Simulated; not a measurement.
Runs of the program on NiSe (Sederholmite). It takes space group P6_3/mmc (No. 194, hexagonal). The conventional cell has a = 3.661 Å, b = 3.661 Å, c = 5.356 Å, α = 90.00°, β = 90.00°, γ = 120.00°. Se (site symmetry -6m2) has 6 Ni at 2.50 Å as nearest neighbours. Ni (site symmetry -3m) is surrounded by 6 Se at 2.50 Å and 2 Ni at 2.68 Å.

```tsv
task	level	cell	k mesh	atoms under strain	gap on the mesh (eV)	pressure (GPa)	moment (μB)	relaxed volume (Å³/atom)
relaxation of cell and atoms	revPBE+D3(BJ)	relaxed	8 × 8 × 5	-	-	0.0	0.00	14.77
relaxation of cell and atoms	RPBE+D3(BJ)	relaxed	8 × 8 × 5	-	-	0.0	0.00	(a)
elastic constants	PBE	as given	6 × 6 × 4	relaxed	none	-0.2	0.00	-
phonons	PBE	as given	6 × 6 × 4	-	none	-	0.00	-
relaxation of cell and atoms	PBEsol+D3(BJ)	relaxed	8 × 8 × 5	-	-	0.0	0.00	14.31
```

Alike in all rows: potentials or basis built-in PAW; spin collinear, ferromagnetic start; cutoff (eV) 420; smearing fermi-dirac 0.05 eV.

**Question.** Estimate the missing entries.

**Answer.** (a) 13.37.

Caveats: the plane-wave basis is chosen anew once the cell has moved, so the energies of steps on either side of that aren't comparable (some runs); the PAW data sets come from PBE, with cores solved anew for the run's functional, which leaves a small shift of forces and pressure (some runs); the starting moments weren't kept (some runs); the volume moved by -14 % from the deposited cell, more than functionals usually miss (some runs); elastic constants of metals need much finer meshes, so these are rough (some runs).

A k mesh can miss the band edges, and the runs leave out spin-orbit coupling on Se.

A gap of «none» marks a metal or a gap under the smearing width.

Wall times: revPBE+D3(BJ) cell relaxation (4 atoms), 14 s; PBE elastic-constant run (4 atoms), 17 s; PBEsol+D3(BJ) cell relaxation (4 atoms), 22 s; RPBE+D3(BJ) cell relaxation (4 atoms), 22 s; PBE phonon run, 27 s. They ran on 2 threads of various AMD EPYC and Intel Xeon processors. The times give a sense of scale, and aren't a controlled comparison. The hosts were shared, so the times are rough. The program was a development build.
